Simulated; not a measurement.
## Co2Ge under pressure: fit and missing row

Co2Ge, P6_3/mmc, a = 3.947 Å, c = 4.932 Å. The structure is a Materials Project entry; whether it is the stable form wasn't checked. The program: PBEsol, PAW, 420 eV, Γ-centred 12×12×8 mesh on 6 atoms, Gaussian smearing 0.10 eV; no spin polarisation. Cell and atoms are relaxed at each pressure, and no other structure is tried, so the rows at high pressure may lie past a change of phase.

| V (Å³/atom) | P (GPa) |
| --- | --- |
| 9.323 | 59.99 |
| 10.011 | 29.99 |
| 10.476 | 15.00 |
| ? | 8.01 |
| 10.949 | 3.06 |
| 11.091 | 0.00 |
| 11.241 | -2.98 |

**Question.** Take V0 = 11.091 Å³/atom, fit the third-order Birch–Murnaghan form to the other rows, and predict the missing volume.

**Answer.** With the Eulerian strain f = ½[(V0/V)^(2/3) − 1] and y = P/[3f(1 + 2f)^(5/2)], the form is the line y = B0 + 1.5 B0 (B0′ − 4) f. Rows (f, y): 0.06137, 244.0; 0.03534, 238.5; 0.01938, 234.6; 0.00431, 231.6; -0.00446, 227.8. Means f = 0.02319, y = 235.30; Σ(Δf)² = 0.002741, ΣΔfΔy = 0.6509; the slope is their ratio. y = 229.8 + 237.5 f GPa, so B0 = 229.8 GPa and B0′ = 4 + 2 × (237.5)/(3 × 229.8) = 4.69. P = 8.01 GPa is met at f = 0.01089 (y = 232.39), so V = V0 (1 + 2f)^(−3/2) = 10.738 Å³/atom. The run gave 10.739 Å³/atom, so the fit is 0.001 Å³/atom too low, within the rms miss on the fitted rows (0.001 Å³/atom).

Spin polarisation was left out, and a magnetic state may lie lower.

Timing: 7 of the runs behind this (inputs of 6 atoms) took 2.5 to 2.8 min of wall time each (median 2.6 min), on one thread of Arm Neoverse N1. For example: PBEsol cell relaxation, 2.8 min. Launch command: `dft run input.yaml --threads 1 --pin off --max-ram 2560MiB --backend cpu --events-out ev --progress --plain --runs-dir out`. The hosts were shared with other jobs. The program was a development build.
